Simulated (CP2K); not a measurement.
The system is NiI2.

```xyz
3
Lattice="6.9197 0.0000 0.0000 5.8251 3.7349 0.0000 5.8251 1.7071 3.3220" Properties=species:S:1:pos:R:3 pbc="T T T"
I    13.9275    4.0815    2.4915
I     4.6425    1.3605    0.8305
Ni    0.0000    0.0000    0.0000
```

Base run:

| Quantity | Value |
| --- | --- |
| Program | CP2K 2026.2 |
| Functional | PBEsol |
| Potentials or basis | POTENTIAL_UZH I GTH-PBE-q7; GTH_POTENTIALS Ni GTH-PBE-q18; TZVP-MOLOPT-PBE-GTH, TZVP-MOLOPT-SR-GTH basis |
| Density cutoff | 8163 eV |
| k mesh | 8 × 8 × 8 |
| Occupations | fermi-dirac, width 0.1 eV |
| Spin | collinear spin, ferromagnetic start |
| Starting moments | [0.0, 0.0, 1.0] μB |

Its results: pressure -2.2 GPa; site moments I +0.38; Ni +1.12 μB; largest force 0.901 eV/Å.

Problem. The run is repeated on the same cell with these changes: functional from PBEsol to PBE; occupations from fermi-dirac, width 0.1 eV to fermi-dirac, width 0.05 eV. What comes out?

Solution. Pressure 0.9 GPa; site moments I +0.40; Ni +1.19 μB; largest force 0.709 eV/Å.

Caveats: the basis of atomic orbitals isn't converged, which shifts pressures, moduli and gaps; the potentials were made for another functional, which shifts forces and pressure (some runs).

Wall times with 3 atoms in the input: PBEsol band structure, 2.5 min; PBE band structure, 8.4 min. They ran on one thread of Intel Xeon Platinum 8375C (Ice Lake). Launch command: `OMP_NUM_THREADS=1 cp2k.psmp -i nii2_bands.inp -o nii2_bands.out`. Each time covers all that its run computed. The hosts were shared with other jobs, which can slow a run.
